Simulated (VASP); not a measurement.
The system is EuP.

```
CELL_PARAMETERS angstrom
0.00000 2.95807 2.95807
2.95807 0.00000 2.95807
2.95807 2.95807 0.00000
ATOMIC_POSITIONS crystal
Eu 0.00000 0.00000 0.00000
P 0.50000 0.50000 0.50000
```

The cell comes from a database or a generator and needn't be the stable form of this composition.

| Property | Result |
| --- | --- |
| Program | VASP 6.6.1 |
| Task | single point |
| Functional | PBE |
| Potentials or basis | VASP PAW PBE potentials, release 64 (Eu, P) |
| Cutoff | 520 eV |
| k mesh | 8 × 8 × 8 |
| Occupations | fermi-dirac, width 0.05 eV |
| Spin | collinear spin, ferromagnetic start |
| Starting moments | [7.0, 0.0] μB |

On this cell: pressure -1.6 GPa; largest force zero by symmetry; net moment 6.22 μB per cell; site moments Eu +6.27; P -0.16 μB; band gap on the k mesh none (metal or under the smearing width).

The same run follows on a disturbed copy (atoms moved at random, drawn with an rms of 0.05 Å):

```
Eu P
1.0
     0.00000    2.95807    2.95807
     2.95807    0.00000    2.95807
     2.95807    2.95807    0.00000
Eu P
1 1
Direct
  0.99899 0.00098 0.00464
  0.50192 0.50289 0.50554
```

Problem. What changes?

Solution. The energy (extrapolated to zero smearing) moves by +0.4 meV/atom; pressure -1.6 GPa; largest force 0.074 eV/Å; net moment 6.22 μB per cell; site moments Eu +6.27; P -0.16 μB; band gap on the k mesh none (metal or under the smearing width).

Forces on the atoms (eV/Å):
```
Eu   0.031  0.042  0.053
P   -0.031 -0.042 -0.053
```

Caveats: spin-orbit coupling is left out, which moves the levels of the heavy elements; a cell with one magnetic atom can't hold antiferromagnetic order, which such compounds often take; without U or exact exchange the f levels are misplaced, which can close gaps and shift moments and volumes.

Of two timed runs behind this (PBE single point; inputs of 2 atoms), the shorter needed 78 s of wall time and the longer 7.6 min, on one MPI rank of AMD EPYC 9R45 (Zen 5). Launch command: `mpirun -np 1 vasp_std > vasp.out`. The hosts were shared with other jobs.
